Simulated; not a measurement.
A crystal relaxed with r2SCAN has space group Pnma (No. 62) and a = 7.676 Å, b = 3.446 Å, c = 5.418 Å.

```csv
atom,site,x,y,z
Xx,4c,0.8307,0.2500,0.1445
O,4c,0.1099,0.2500,0.1080
O,4c,0.3564,0.7500,0.1298
```

The r2SCAN gap is indirect, 4.68 eV (Y–Γ (0.22 of the way from Y) to Γ), below the direct gap of 4.82 eV at Y–Γ (0.30 of the way from Y). The HSE06 gap is indirect, 5.80 eV (Y–Γ (0.22 of the way from Y) to Γ), below the direct gap of 5.95 eV at Y–Γ (0.30 of the way from Y). Meshes: r2SCAN 4×8×6, HSE06 2×4×4. r2SCAN's ε∞ is 4.5, 4.8 and 4.7 along x, y and z.

Task: Which element is Xx?
A. Hf
B. Zr
C. Ti
D. Sn

Result: B. Xx is Zr: a 12-atom cell of ZrO2 (Pnma) from a materials database. Zr has 7 O at 2.07–2.25 Å; O has 4 Zr at 2.15–2.25 Å; O has 3 Zr at 2.07–2.12 Å.

The values are computed, spin-unpolarised, and not measurements.

The runs are scalar-relativistic, without spin-orbit coupling.

Where an edge lies off the special points, it is a point of the mesh or the k point where a search put PBE's edge or least direct gap, reused for the other functionals, whose own edges may lie a little apart.

The meshes of the hybrids are coarse, so their gaps aren't converged to the digits shown.

For a response run the program warns that the ground state's bands aren't all converged, so ε∞ carries an extra error.

Cost: 7 timed runs behind this (inputs of 12 atoms) took 4.8 to 54 s of wall time each (median 39 s), on one NVIDIA H100 GPU, with 2 threads of AMD EPYC 7R13 (Zen 3). Among them: r2SCAN single point, 4.8 s; PBE band structure, 6.7 s; PBE relaxation, 39 s; HSE06 single point, 54 s. The times give a sense of scale, and aren't a controlled comparison. The hosts were shared, so the times are rough. The program was a development build.
